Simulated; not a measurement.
# SiO2: a test of stability by relaxation, part 2 of 4

This session takes SiO2 and sets out to break the symmetry and see whether a relaxation comes back.

DFT PBEsol, scalar-relativistic, plane waves, PAW. Earlier steps stand in the parts before.

**5. Changed: dispersion d3bjatm, dr2_threshold 1.0e-08, ecutwfc left out**

input.yaml

```yaml
crystal:
  lattice:
    - [5.112069744, -0.2703518863, 0.0422121282]
    - [-0.2703518863, 5.3252985686, 0.2233823456]
    - [0.0588217611, 0.3112788556, 7.4732322422]
  atoms:
    - { symbol: Si, position: [0.8099516729, 0.7909354638, 0.4990224085] }
    - { symbol: Si, position: [0.7004801918, 0.2739682031, 0.2564838956] }
    - { symbol: Si, position: [0.1966116702, 0.2075804821, 0.007044369] }
    - { symbol: Si, position: [0.3058760167, 0.7122096819, 0.7606609682] }
    - { symbol: O, position: [0.2498304231, 0.4085600129, 0.8251334834] }
    - { symbol: O, position: [0.1193600053, 0.7676467383, 0.590301694] }
    - { symbol: O, position: [0.7314133052, 0.6000577475, 0.3142233179] }
    - { symbol: O, position: [0.8994155416, 0.2302775028, 0.0684599711] }
    - { symbol: O, position: [0.7517530366, 0.1169748724, 0.4232139972] }
    - { symbol: O, position: [0.6056184511, 0.7418625891, 0.664200974] }
    - { symbol: O, position: [0.2253629814, 0.8972546098, 0.9170866001] }
    - { symbol: O, position: [0.4043267041, 0.2526720961, 0.1741683211] }
kpoints:
  mp_grid: { grid: [4, 4, 4] }
hamiltonian:
  xc: pbesol
  dispersion: d3bjatm
scf:
  occupations: { method: gaussian, width: 0.05 }
  convergence: { dr2_threshold: 1.0e-08 }
output:
  forces: true
  eigenvalues: true
  stress: true
```

Command:

```sh
$ dft run input.yaml --threads 2 --pin off --max-ram 5120MiB --backend cpu --events-out ev --progress --plain --runs-dir out
```

Output:

```text
Warning: output.stress: scf.convergence.dr2_threshold = 1e-8 eV is looser than the 1.2e-9 eV advised for a printed stress (1e-10 eV for each atom of the cell: 12). What an SCF threshold leaves in a stress goes as its square root, and in the free energy as the threshold itself, and one threshold admits the most on a small cell: of the crystals measured, under no hybrid functional and no lock of the moments, on runs that ended without the residual-converged pass, on stresses that held no estimate of that error, the worst erred by over 100 MPa in a component at 1e-7 eV an atom and by under 5 at 1e-10. Set scf.convergence.dr2_threshold to 1.2e-9 eV or tighter. The threshold is an SCF's pass mark: one that does not reach it within its budget of iterations ends unconverged, or closes short of it on a stop that the run arms, and scf.convergence.dr2_threshold's page says what that costs each kind of run
Warning: RAYON_NUM_THREADS=2 ignored (pool sized by the plan → 2); use --threads N
Engine: dft, aarch64-unknown-linux-gnu
Pseudopotentials: kind: paw
Pseudopotential: Si, paw, valence charge 4, recommended cutoff 420 eV (normal), Si.paw
Pseudopotential: O, paw, valence charge 6, recommended cutoff 420 eV (normal), O.paw
Functional definition: PBEsol
  exchange = pbesol_x
  correlation = pbesol_c
Crystal: 12 atoms, lattice volume = 202.524 Å³
Basis set: ecut = 420 eV, 3967 PW (Γ), exchange–correlation on 72×72×100 points (8 copies of the dense FFT grid, shifted against one another)
Bands: 44, of which v1, the nominal top of the filled ones, is band 32 counted from 1 (31 counted from 0)
Symmetry: 1 space group operations
Space group: P1 (ITA 1), of the structure as read, at distance tolerance 5.9e-5 Å
k-points: 36 of 64 (time reversal used)
Non-local potential: Si, projectors of the file, l = 0: 2, l = 1: 2, l = 2: 2
Non-local potential: O, projectors of the file, l = 0: 2, l = 1: 2, l = 2: 1
PAW form: soft (Blöchl's): semilocal exchange-correlation on the pseudo side does not see the compensation charge
PAW frozen core: Si, regenerated for the run's functional, and the local potential with it (the file was generated under x = pbe(κ = 0.804, μ = 0.2195149727645171), c = pbe(β = 0.06672455060314922))
PAW frozen core: O, regenerated for the run's functional, and the local potential with it (the file was generated under x = pbe(κ = 0.804, μ = 0.2195149727645171), c = pbe(β = 0.06672455060314922))
PAW one-centre angular grid: Si, 110 points (default); XC on 64 Gauss nodes
PAW one-centre angular grid: O, 110 points (default); XC on 64 Gauss nodes
Initial density: superposition of atomic densities (neutral atoms: chi_scale 0, normalization atom), corrected by the library's trained network
Initial wavefunctions: pseudopotential atomic-orbital guess
Functional: x = pbesol(κ = 0.804, μ = 0.12345679012345678), c = pbesol(β = 0.046)
SCF iter   1: F=—  HF=-6983.906068 eV  |F-HF|=—  |Δ(HF+E_count)|=         —  Δρ=1.05e-2  dr2=1.72e-1  ethr=1.77e-3  ⟨swp⟩=6.5  Hψ=8282  notcnv=0  defer=77
preconditioner: auto → Resta (q_TF=auto, 2.252 Å⁻¹)  ε∞=2.9  [insulator: Δε(μ)=3.951 eV  Ē_g=14.986 eV  σ=0.050 eV  W_gap=1.00  n_scr=36 (ndim 8)  ℏωp=20.9 eV  f_vac=0.266  D(μ)=0.00/eV (n_scr^D=0)  ε∞_Penn≈2.9]
SCF iter   2: F=—  HF=-6983.863014 eV  |F-HF|=—  |Δ(HF+E_count)|=   4.31e-2  Δρ=2.04e-3  dr2=4.36e-3  ethr=2.68e-4  ⟨swp⟩=2.2  Hψ=2974  notcnv=0  defer=199
SCF iter   3: F=—  HF=-6983.862758 eV  |F-HF|=—  |Δ(HF+E_count)|=   2.57e-4  Δρ=6.49e-4  dr2=5.74e-4  ethr=6.82e-6  ⟨swp⟩=2.0  Hψ=2249  notcnv=0  defer=91
automatic band count: iteration 3 solves 41 bands in place of 44: the levels show a gap, and the empty bands left out lie too high to hold charge; the band table lists the bands solved (type scf.n_extra_bands for more)
SCF iter   4: F=—  HF=-6983.863253 eV  |F-HF|=—  |Δ(HF+E_count)|=   4.95e-4  Δρ=3.78e-4  dr2=2.39e-4  ethr=8.97e-7  ⟨swp⟩=2.0  Hψ=2186  notcnv=0  defer=91
SCF iter   5: F=—  HF=-6983.863256 eV  |F-HF|=—  |Δ(HF+E_count)|=   2.73e-6  Δρ=5.94e-5  dr2=1.04e-5  ethr=3.74e-7  ⟨swp⟩=2.0  Hψ=2285  notcnv=0  defer=91
SCF iter   6: F=—  HF=-6983.863365 eV  |F-HF|=—  |Δ(HF+E_count)|=   1.09e-4  Δρ=4.16e-5  dr2=3.00e-6  ethr=1.63e-8  ⟨swp⟩=2.0  Hψ=2396  notcnv=0  defer=91
SCF iter   7: F=—  HF=-6983.863364 eV  |F-HF|=—  |Δ(HF+E_count)|=   4.72e-7  Δρ=1.59e-5  dr2=5.03e-7  ethr=4.69e-9  ⟨swp⟩=2.0  Hψ=2188  notcnv=0  defer=91
SCF iter   8: F=—  HF=-6983.863364 eV  |F-HF|=—  |Δ(HF+E_count)|=   1.79e-7  Δρ=3.83e-6  dr2=3.73e-8  ethr=7.87e-10  ⟨swp⟩=2.0  Hψ=2227  notcnv=0  defer=91
SCF iter   9: F=-6983.863365 eV  HF=-6983.863364 eV  |F-HF|=1.32e-9  |Δ(HF+E_count)|=   6.25e-8  Δρ=2.07e-6  dr2=7.95e-9  ethr=1.56e-11  ⟨swp⟩=11.6  Hψ=7260  notcnv=0
SCF 1 converged in 9 iterations: F = -6983.863365 eV  dr2 = 7.95e-9
SCF converged after 9 iterations
Free energy (F): -6983.863365 eV
Harris-Foulkes:  -6983.863364 eV  (|F-HF|=1.32e-9)
Internal energy: -6983.863365 eV  (E = F + TS)
E sigma→0 (E₀):  -6983.863365 eV
Fermi energy:    2.296427 eV
--- Per-component energies (eV) ---
  E_band       = -416.105950
  E_kinetic    = 1574.919386
  E_local      = -4735.212932  (includes V_loc(G=0)·N_el)
  E_nonlocal   = 477.266074
  E_hartree    = 1748.885253
  E_xc         = -797.443514
  E_vxc        = -930.059458  (∫ρ·V_xc dr)
  E_paw        = -3218.784439  (= ΣΔE_a)
  E_vpaw       = -300.810429  (= ΣTr[D̂ρ^β])
  E_aug_tail   = 0.020205  (compensation charges beyond the density's cutoff)
  E_ewald      = -2032.987996
  E_disp       = -0.933946  (pairwise vdW)
  E_core_change = 0.408546  (= ΣΔE_core)
  E_smearing   = -0.000000  (= −TS)
  E_closure    = 0.000000  (closes the sum)
  Σ components = -6983.863365   (vs F -6983.863365, Δ=0.00e0)
--- Forces (eV/Å), atoms counted from 1 ---
  atom   1  Si     0.95539121    -0.35604982    -1.49619464
  atom   2  Si    -0.21496339     5.68674045    -5.61530853
  atom   3  Si     1.45496811    -1.83124967    -1.83628587
  atom   4  Si    -0.44315123     0.58427847     0.06375781
  atom   5  O      0.40950954     0.03919299     1.24645557
  atom   6  O     -3.10453160     0.54720875    -2.21333653
  atom   7  O      1.02222629    -0.08343579     1.96041989
  atom   8  O     -1.40625905     0.29689939     2.47741664
  atom   9  O      2.22581286    -6.14139418     4.64916964
  atom  10  O     -0.96246643    -0.01723499     1.05296711
  atom  11  O      0.57299756     1.80725818     0.64218746
  atom  12  O     -0.50953225    -0.53217605    -0.93125801
  max |Σ_I F_I| component: 3.77e-5 eV/Å
--- Stress (GPa, compression-positive) ---
      -10.236336       2.667509      -0.584326
        2.667509     -18.381265     -10.784326
       -0.584327     -10.784326     -10.816921
  P = ⅓ Tr σ = -13.1448 GPa (-131.448 kbar)
--- Band table (eV; the first three rows and the last of 36) ---
  k-point 0: bands = ["-18.8454", "-18.1901", "-18.0486", "-17.2500", "-16.9907", "-16.7769", "-16.2286", "-16.0150", "-9.0679", "-7.4388", "-6.7928", "-5.4749", "-5.2976", "-4.8945", "-4.8372", "-4.2631", "-2.8206", "-2.6295", "-2.4362", "-2.3583", "-1.8838", "-1.7889", "-1.6387", "-1.4601", "-1.1947", "-1.0661", "-0.8231", "-0.5438", "-0.3924", "-0.0401", "0.0588", "0.2664", "4.3264", "6.8707", "7.6073", "7.7882", "7.8417", "8.3760", "9.1005", "9.3430", "9.6995"]
  k-point 1: bands = ["-18.8064", "-18.3818", "-17.8513", "-17.2818", "-17.0026", "-16.7754", "-16.2257", "-16.0238", "-8.9220", "-7.8896", "-6.3670", "-5.5558", "-5.2675", "-4.9501", "-4.7883", "-4.3671", "-2.7967", "-2.5466", "-2.3980", "-2.2937", "-1.8982", "-1.8191", "-1.7180", "-1.5291", "-1.1992", "-1.1216", "-0.7508", "-0.4844", "-0.3199", "-0.1104", "0.0027", "0.2115", "4.6011", "6.3700", "7.6525", "7.9440", "8.0948", "8.5719", "8.9900", "9.2247", "9.4116"]
  k-point 2: bands = ["-18.7447", "-18.5166", "-17.7187", "-17.3294", "-17.0135", "-16.7740", "-16.2224", "-16.0327", "-8.6097", "-8.3723", "-5.9220", "-5.7993", "-5.1968", "-5.0441", "-4.6805", "-4.5191", "-2.7739", "-2.4269", "-2.3623", "-2.2150", "-2.0439", "-1.8096", "-1.6836", "-1.6587", "-1.2122", "-1.1643", "-0.6584", "-0.4659", "-0.2123", "-0.1571", "-0.0852", "0.1346", "5.0785", "5.7408", "7.7905", "8.1702", "8.3145", "8.6096", "8.6742", "9.2302", "9.4143"]
  k-point 35: bands = ["-18.5190", "-18.1141", "-17.9027", "-17.4774", "-17.3572", "-16.9107", "-16.2950", "-16.0865", "-7.4706", "-7.0966", "-7.0669", "-6.6525", "-5.0848", "-4.7013", "-4.4748", "-4.1705", "-2.8570", "-2.8347", "-2.5442", "-2.4898", "-2.0469", "-1.8598", "-1.7660", "-1.6317", "-1.3800", "-1.1635", "-0.9737", "-0.8449", "-0.4998", "-0.3240", "-0.1894", "-0.0703", "6.2515", "7.2936", "7.7830", "8.0196", "8.6098", "8.8442", "8.9578", "9.1126", "9.4075"]
```

It took 16 s on 2 threads of Arm Neoverse V2, shared host; peak memory 0.49 GiB.

| run | ending | energy change | pressure (GPa) | gap (eV) | force (eV/Å) | cycles | time |
| --- | --- | --- | --- | --- | --- | --- | --- |
| step 4 | converged | 0 | -12.4 | 4.06 | 8.02 | 8 | 14 s |
| variant | converged | -77.8 meV/atom (offset of the dispersion model) | -13.1 | 4.06 | 8.02 | 9 | 16 s |

Changing the dispersion term and convergence setting moves the energy by -77.8 meV/atom, and the pressure goes from -12.4 to -13.1 GPa. The dispersion term adds attraction between atoms and pulls the pressure down. Cost: 9 SCF cycles against 8.

(Continued in part 3 of 4.)
